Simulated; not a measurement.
**TiAl: ideal shear of a crystal plane**

All numbers below come from an electronic-structure code, DFT PBEsol, scalar-relativistic, plane waves, PAW. Cutoff 420 eV, Γ-centred 24×24×5 k-points, Gaussian smearing of 0.15 eV. No spin polarisation. Energies are free energies at this smearing, counted from the undisturbed cell; pressure is positive in compression.

Zero of the scan (relaxed at this level; it needn't be the usual structure):

```
CELL_PARAMETERS angstrom
-2.84782 0.00000 0.00000
-1.42391 -2.46629 0.00000
0.00000 0.00000 13.85983
ATOMIC_POSITIONS crystal
Ti 0.00000 0.00000 0.24998
Ti 0.00000 0.00000 0.58332
Ti 0.00000 0.00000 0.91665
Al 0.33333 0.33333 0.08332
Al 0.33333 0.33333 0.41665
Al 0.33333 0.33333 0.74998
```

The cut lies on the cell's a–b face, a (0 0 1) plane (indices in the standard cell, whose axes needn't be the Cartesian ones shown) of area 7.02 Å², between layers 2.31 Å apart. Vector c is tilted by f times 1·a + 0·b (length 2.848 Å) with the atoms' Cartesian places fixed: one unrelaxed fault a cell. The traction is dγ/du, the slope of γ against the slip u in Å. Some rows repeat others by symmetry and weren't run.

| f | γ (mJ/m²) | traction (GPa) |
| --- | --- | --- |
| 0.0000 | 0 | 0.0 |
| 0.1000 | 112 | 7.6 |
| 0.2000 | 409 | 12.7 |
| 0.3000 | 791 | 13.4 |
| 0.4000 | 1120 | 8.9 |
| 0.5000 | 1253 | 0.0 |
| 0.6000 | 1120 | -8.9 |
| 0.8000 | 409 | -12.7 |

Task: Read off the first barrier and the stress needed to climb it, and compare with Frenkel's sinusoid.

Result: The first sampled maximum lies at f = 0.500, a slip of 1.42 Å, with γ ≈ 1253 mJ/m², which stands in for the unstable fault energy γ_us, and the steepest sampled slope before it is 13.4 GPa. A sinusoid γ = γ_us sin²(πu/λ) with its maximum there has λ = 2.85 Å and a largest slope πγ_us/λ = 13.8 GPa (1 mJ/m² per Å = 0.01 GPa). The stand-in is too high: the stress and forces give a traction of 25.0 GPa across the line at this point, so it is no saddle, and slip that bends off the line crosses lower.

Task: Is there a metastable fault on this line?

Result: Apart from points where γ returns to about zero, no local minimum shows among the samples, so at this sampling the line offers no fault for a dislocation to split on; a fault can still lie off the line.

The cut is rigid; relaxing the faces lowers these energies and usually the stresses.

In a metal these slopes depend on the k mesh and the smearing.